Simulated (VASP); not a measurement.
TiS2: single point with RPBE

Crystal: TiS2.

```
Ti S
1.0
     3.41200    0.00000    0.00000
    -1.70600    2.95488    0.00000
     0.00000    0.00000    5.69500
Ti S
1 2
Cartesian
  0.0000 0.0000 0.0000
  1.7060 0.9850 4.2713
  0.0000 1.9699 1.4238
```

```
Program             : VASP 6.6.1
Task                : single point
Functional          : RPBE
Potentials or basis : VASP PAW PBE potentials, release 64 (Ti_sv, S)
Cutoff              : 520 eV
k mesh              : 9 × 9 × 5
Occupations         : gaussian, width 0.05 eV
Spin                : no spin polarisation
```

```json
{"Pressure": "3.1 GPa", "Largest force": "0.068 eV/Å", "Band gap on the k mesh": "none (metal or under the smearing width)"}
```

Forces on the atoms (eV/Å):
```
Ti   0.000  0.000  0.000
S    0.000  0.000  0.068
S    0.000  0.000 -0.068
```

Stress tensor (GPa, compression positive):
```
2.75 0.00 0.00
0.00 2.75 0.00
0.00 0.00 3.87
```

Levels at points of the mesh, in eV from the Fermi level:
| k point | band 10 | band 11 | band 12 | band 13 | band 14 | band 15 |
| --- | --- | --- | --- | --- | --- | --- |
| (0.00, 0.00, 0.00) | -0.05 | 0.05 | 0.05 | 0.50 | 0.50 | 0.92 |

Run time: 69 s on 1 thread of AMD EPYC 9R45 (Zen 5), with other jobs on the host, peak memory 0.17 GiB.

Caveat: the PAW data sets were made with another functional, which shifts forces and pressure a little.
